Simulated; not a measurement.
Runs of the program on AlCo. It takes space group Pm-3m (No. 221, cubic). Conventional cell: a = 2.819 Å, b = 2.819 Å, c = 2.819 Å, α = 90.00°, β = 90.00°, γ = 90.00°. Co (site symmetry m-3m) has 8 Al at 2.44 Å as nearest neighbours. Al (site symmetry m-3m) has 8 Co at 2.44 Å as nearest neighbours. The cell is a database's computed one.

```csv
spin,fixed moment (μB),pressure (GPa),moment (μB)
"collinear, ferromagnetic start",2.0,(a),2.00
"collinear, program default start",0.0,6.7,0.00
"collinear, ferromagnetic start",4.0,68.7,4.00
"collinear, ferromagnetic start",3.0,45.8,3.00
"collinear, ferromagnetic start",2.5,35.3,2.50
```

Alike in all rows: task single point; level PBE; potentials or basis built-in PAW; cell as given; k mesh 8 × 8 × 8; cutoff (eV) 420; smearing fermi-dirac 0.05 eV.

Problem. Fill in the values left out.

Solution. (a) 25.4.

Caveats: the total moment is fixed, so each spin has its own Fermi level; the thresholds are loose for stress; the pressure on the cell as given is tens of GPa (some runs).

Run times: 5 timed runs behind this (PBE single point; inputs of 2 atoms) needed 0.86 to 1.4 s of wall time each (median 1.4 s), on 2 threads of Arm Neoverse V1. The hosts were shared, and the program was a development build.
